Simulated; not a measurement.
Starting structure of a cell relaxation (symmetry kept):

```xyz
6
Lattice="3.6100 0.0000 0.0000 0.0000 3.6100 0.0000 0.0000 0.0000 7.9400" Properties=species:S:1:pos:R:3 pbc="T T T"
Hf    0.0000    1.8050    2.1835
Hf    1.8050    0.0000    5.7565
Ge    0.0000    0.0000    0.0000
Ge    1.8050    1.8050    0.0000
S     0.0000    1.8050    4.8990
S     1.8050    0.0000    3.0410
```

Theory: DFT PBE, scalar-relativistic, plane waves, PAW.

Plane waves to 420 eV, a k mesh through Γ of 10×10×6 on the computed 6-atom cell and Gaussian smearing (0.10 eV); no spin polarisation.

Task: What does it relax to?

Result: The volume increases by 0.36 Å³/atom to 17.61 Å³/atom, and the energy falls by 3.6 meV/atom. Final structure:
```cif
data_structure
_symmetry_space_group_name_H-M 'P4/nmm:1'
_symmetry_Int_Tables_number 129
_cell_length_a 3.6358
_cell_length_b 3.6358
_cell_length_c 7.9932
_cell_angle_alpha 90.000
_cell_angle_beta 90.000
_cell_angle_gamma 90.000
_cell_volume 105.66
loop_
_atom_site_label
_atom_site_type_symbol
_atom_site_symmetry_multiplicity
_atom_site_Wyckoff_symbol
_atom_site_fract_x
_atom_site_fract_y
_atom_site_fract_z
_atom_site_occupancy
Hf1 Hf 2 c 0.00000 0.50000 0.27480 1
Ge1 Ge 2 a 0.00000 0.00000 0.00000 1
S1 S 2 c 0.00000 0.50000 0.61947 1
```

Course of the relaxation (steps run on the plane waves of an earlier cell, and the basis is chosen afresh near the end, so energy and pressure can step there; trial steps that raised the energy were taken back; energies are free energies):

```csv
step,E − E_final (meV/atom),largest force component (eV/Å),P (GPa),V (Å³/atom)
1,3.6,0.198,2.68,17.25
2,5.2,0.326,-2.17,17.93
3,0.1,0.023,0.24,17.57
4,0.1,0.009,0.04,17.61
5,0.1,0.001,0.00,17.61
6,0.0,0.001,0.00,17.61
```

Spin–orbit coupling is left out, which can shift energies with elements as heavy as these.

Run time: a run of the PBE cell relaxation behind this (6 atoms in its input) needed 32 s of wall time on 4 threads of Intel Xeon Platinum 8559C (Emerald Rapids), with a peak memory of 0.79 GiB. The command was `dft run input.yaml --threads 4 --pin off --max-ram 9216MiB --backend cpu --events-out ev --progress --plain --runs-dir out`. The host was shared with other jobs. The program was a development build.
